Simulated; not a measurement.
**Gradients around a point defect in Si3N4 with Hf replacing Si**

Defect: Hf replacing Si, neutral cell, 42 atoms; a supercell of Si3N4 (space group P6_3) built from an entry of the Crystallography Open Database (COD), with the ions relaxed around the defect (PBE).

```
Hf Si N
1.0
     7.59500    0.00000    0.00000
    -3.79750    6.57746    0.00000
     0.00000    0.00000    8.70690
Hf Si N
1 17 24
Direct
  0.74023 0.15710 0.10854
  0.76979 0.17129 0.44988
  0.76979 0.17129 0.76720
  0.58719 0.75703 0.28291
  0.59567 0.76213 0.60854
  0.58719 0.75703 0.93417
  0.83049 0.61625 0.10854
  0.83054 0.59158 0.44168
  0.83054 0.59158 0.77541
  0.23861 0.83029 0.27649
  0.23586 0.82750 0.60855
  0.23861 0.83029 0.94060
  0.40021 0.24126 0.10854
  0.40895 0.23368 0.44283
  0.40895 0.23368 0.77426
  0.17209 0.40591 0.27711
  0.17677 0.40830 0.60854
  0.17209 0.40590 0.93998
  0.04124 0.33498 0.10854
  0.03001 0.33355 0.44376
  0.03001 0.33355 0.77333
  0.68478 0.00881 0.30375
  0.70833 0.02399 0.60854
  0.68476 0.00881 0.91333
  0.67873 0.72641 0.10854
  0.66271 0.68148 0.44423
  0.66271 0.68148 0.77285
  0.97539 0.68221 0.27451
  0.97397 0.67048 0.60854
  0.97539 0.68220 0.94258
  0.32361 0.97997 0.10854
  0.30290 0.97227 0.44319
  0.30289 0.97227 0.77390
  0.32266 0.29566 0.27870
  0.33025 0.29948 0.60854
  0.32267 0.29567 0.93839
  0.32997 0.66393 0.94012
  0.32997 0.66393 0.27697
  0.33679 0.66817 0.60854
  0.65666 0.36665 0.10853
  0.67002 0.33098 0.44155
  0.67002 0.33098 0.77553
```

Sites (sets of like atoms) are named by element and the number of their first atom in this list.

The defect sits at fractional position (0.7402, 0.1571, 0.1085).

Level of theory: DFT, PBE, plane waves and PAW, scalar-relativistic, 420 eV cutoff, Γ-centred 3×3×2 k-points, Fermi–Dirac smearing 0.01 eV.

C_Q = eQV_zz/h, which is 24.18 MHz for Q = 1 b and V_zz = 10²¹ V/m²; η = (V_xx − V_yy)/V_zz.

Moments used: Q(177Hf) = 3365 mb; Q(14N) = 20.44 mb. A dash for C_Q marks nuclei without such a moment.

The last gradient column comes from a run on the pure host: its own cell of 14 atoms at the same lattice, PBE, 4×4×10 k-points, ions relaxed with PBE. Small differences can come from the two k-meshes. Its pressure is 6 GPa.

(1) What gradients do the nuclei at and around the defect feel?

## Answers

(1) The run is not spin-polarised.

```csv
site,atoms alike,distance (Å),to the next image (Å),V_zz (10²¹ V/m²),η,C_Q (MHz),V_zz (η) in the pure host
Hf,1,0.00,7.59,16.08,0.97,1309,Si 0.99 (0.42)
N24,1,1.96,6.90,2.97,0.24,1.47,-4.90 (0.07)
N22,1,1.96,6.90,2.97,0.24,1.47,-4.90 (0.07)
N40,1,1.99,5.71,3.51,0.22,1.74,-4.83 (0.00)
N19,1,1.99,5.83,3.34,0.36,1.65,-4.90 (0.07)
N31,1,2.75,5.23,-3.82,0.02,-1.89,-4.90 (0.07)
Si13,1,2.95,4.73,2.50,0.14,–,0.99 (0.42)
Si11,1,5.50,5.50,0.97,0.36,–,0.99 (0.42)
N35,1,5.76,5.76,-5.01,0.00,-2.48,-4.90 (0.07)
```

The nearest sites are listed, then the nearest (where missing) and the farthest of each element: 9 of 42 sites, with |V_zz| up to 5.10 on the others.

Against the pure host, among the host's own atoms, the gradient tensor moves most on N22 at 1.96 Å, by 4.31 along its most changed direction (V_zz from -4.90 to 2.97, now along another axis); on N35, the farthest listed (5.76 Å), it moves by 0.32. On N24, N22, N40 and N19 the largest value lies along another axis than in the host, so the two V_zz can't be compared directly.

The impurity has 4 N at 1.96–1.99 Å; also 2 N at 2.75–3.06 Å.

The defect repeats with the cell of 42 atoms, so it feels its images. Si11 and N35 lie about as near to a second image as to the first, so V_zz and η there (zeros too) aren't those beside a lone defect. Without spin–orbit coupling the gradients at and beside Hf can be off by some per cent, at some sites by more. The cell keeps the host's lattice, and with the defect in it the PBE pressure is 13 GPa. Where η is near 1 the sign of V_zz means little.

The relaxation (12 steps) took 24 min of wall time (24 min of CPU time) and 1.2 GiB at its peak, on 1 thread of AMD EPYC 7R43 64-Core Processor (Zen 3) (x86_64; 48 cores open to the job, memory cap 3.0 GiB, no GPU), a shared host with a load of 0.7 a core.
